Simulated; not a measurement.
**How far is PAW off for MgPd?**

```yaml
crystal:
  lattice:
    - [3.16000, 0.00000, 0.00000]
    - [0.00000, 3.16000, 0.00000]
    - [0.00000, 0.00000, 3.16000]
  atoms:
    - { symbol: Mg, position: [0.00000, 0.00000, 0.00000] }
    - { symbol: Pd, position: [0.50000, 0.50000, 0.50000] }
```

Atoms are numbered in the order listed.

The conventional cell has a = 3.160 Å, b = 3.160 Å, c = 3.160 Å, α = 90.00°, β = 90.00°, γ = 90.00°. Around Mg (atom 1) lie 8 Pd at 2.74 Å. Pd (atom 2) has 8 Mg at 2.74 Å as nearest neighbours.

The cell is COD entry 1538006, as deposited and not checked against the literature; nothing was relaxed.

Spin polarisation is left out, and whether a magnetic state lies lower isn't shown here.

Methods: DFT, PBE, PAW with the program's default frozen-core files, scalar-relativistic; DFT, PBE, all-electron PAW with datasets made for the crystal, scalar-relativistic; DFT, PBE, all-electron LAPW, scalar-relativistic.

For PAW: a Γ-centred 12×12×12 k mesh, Fermi–Dirac smearing of 0.03 eV, cutoff 420 eV, no spin polarisation. The crystal-made all-electron datasets (AE datasets) take a cutoff of 260 eV at this cell. LAPW targets a basis error of 1 meV/atom. The runs share mesh, smearing and spin set-up. Plane-wave (PAW) pressures include the program's estimate of the Pulay term.

Stress and pressure are positive in compression.

Levels count from the Fermi level.

| quantity | PAW | AE datasets | LAPW |
| --- | --- | --- | --- |
| pressure (GPa) | ? | 2.37 | 2.37 |
| highest filled level at R (eV) | -1.305 | -1.303 | -1.303 |
| lowest empty level at R (eV) | 3.453 | 3.454 | 3.454 |
| highest filled level at M (eV) | -0.236 | -0.236 | -0.236 |
| lowest empty level at M (eV) | 2.673 | 2.676 | 2.675 |

Give the missing entry: row "pressure (GPa)", column "PAW".

2.42.

Time and hardware: 3 timed runs behind this (inputs of 2 atoms) took 9.4 to 14 s of wall time each, on one thread (processor not recorded). The program was a development build.
